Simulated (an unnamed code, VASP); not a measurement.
**Two plane-wave programs on AlAs**

The input INCAR:

```
  ALGO = Fast
  EDIFF = 1E-6
  ENCUT = 520
  GGA = PE
  ISIF = 2
  ISMEAR = 0
  LASPH = True
  LCHARG = False
  LREAL = False
  LWAVE = False
  NBANDS = 16
  NELM = 100
  PREC = Accurate
  SIGMA = 0.02
```

Contents of KPOINTS:

```
k-points
0
Gamma
  9 9 4
```

File POSCAR:

```
AlAs
1.0
    4.0417012717      0.0000000000      0.0000000000
   -2.0208506358      3.5002159758      0.0000000000
    0.0000000000      0.0000000000      6.6409346423
Al As
2 2
Direct
    0.3333333333      0.6666666667      0.0006908805
    0.6666666667      0.3333333333      0.5006908805
    0.3333333333      0.6666666667      0.3753091195
    0.6666666667      0.3333333333      0.8753091195
```

Input for the unnamed code:

```yaml
crystal:
  lattice:
    - [4.0417012717, 0.0, 0.0]
    - [-2.0208506358, 3.5002159758, 0.0]
    - [0.0, 0.0, 6.6409346423]
  atoms:
    - { symbol: Al, position: [0.3333333333, 0.6666666667, 0.0006908805] }
    - { symbol: Al, position: [0.6666666667, 0.3333333333, 0.5006908805] }
    - { symbol: As, position: [0.3333333333, 0.6666666667, 0.3753091195] }
    - { symbol: As, position: [0.6666666667, 0.3333333333, 0.8753091195] }
basis:
  ecutwfc: 420
kpoints:
  mp_grid: { grid: [9, 9, 4] }
  band_path: { path: [VBM, CBM], npoints: 2 }
hamiltonian:
  xc: pbe
scf:
  occupations: { method: gaussian, width: 0.02 }
output:
  forces: false
  stress: false
  eigenvalues: true
checkpoint:
  read: start.run
  write: ck
  compress: false
  write_wavefunctions: false
  write_every: 100000
```

Measurements of this composition are mostly on another form, of space group No. 216.

Alike in both runs: task single point; functional PBE; k mesh 9 × 9 × 4; occupations gaussian, width 0.02 eV; no spin polarisation.

|  | VASP | unnamed code |
| --- | --- | --- |
| version | VASP 6.6.1 | unnamed code |
| potentials or method | VASP PAW PBE potentials, release 64 (Al, As) | scalar-relativistic, plane waves, PAW |
| plane-wave cutoff (eV) | 520 | 420 |
| valence electrons in the cell | 16 | 36 |

|  | VASP | unnamed code | unnamed code less VASP |
| --- | --- | --- | --- |
| gap on the k mesh at the Fermi level (eV) | 1.69 | 1.69 | +0.006 |
| least direct gap on the mesh (eV) | 1.69 | 1.69 | +0.006 |

The two sets of potentials don't hold the same shells in valence.

Caveats: an odd mesh through Γ misses points on the zone boundary, where band edges often lie.
